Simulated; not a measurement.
**HfB12, one structure, two calculations**

Cell: a computed structure from the Materials Project (it need not be an observed phase), its atoms then relaxed with PBE in this cell.

Space group Fm-3m (No. 225); a = 7.3702 Å.

```
site  Wyckoff  site symmetry       x       y       z
  Hf       4a           m-3m  0.0000  0.0000  0.0000
   B      48i           m.m2  0.6697  0.5000  0.6697
```

One atom of each set is listed; the run and its k-mesh use a cell of 13 atoms with edges of 5.21, 5.21, 5.21 Å.

First run. All values are calculated (DFT, PBE, plane waves and PAW, scalar-relativistic, 420 eV cutoff, Γ-centred 8×8×8 k-points, Fermi–Dirac smearing 0.05 eV), not measured.

| site | V_zz (10²¹ V/m²) | η |
| --- | --- | --- |
| B | 1.13 | 0.90 |

Second run. The same atoms and settings, except that the functional is r2SCAN and the cutoff is 500 eV.

Task: What does the second run give?

Result: 

```csv
site,V_zz,η,change of V_zz
B,1.14,0.91,+0.01
```

No V_zz moves by more than 0.01. Sites without a gradient aren't listed.

The run finds no gap above 0.1 eV (a metal, or nearly one), so the gradients can move by 10 % or more with the k-mesh.

Cost: of two timed runs behind this (inputs of 13 atoms), the shorter needed 17 s of wall time and the longer 24 s, on one thread of Arm Neoverse V1. Launch command: `dft run input.yaml --threads 1 --pin off --max-ram 2560MiB --backend cpu --events-out ev --progress --plain --runs-dir out`. The hosts were shared with other jobs. The program was a development build.
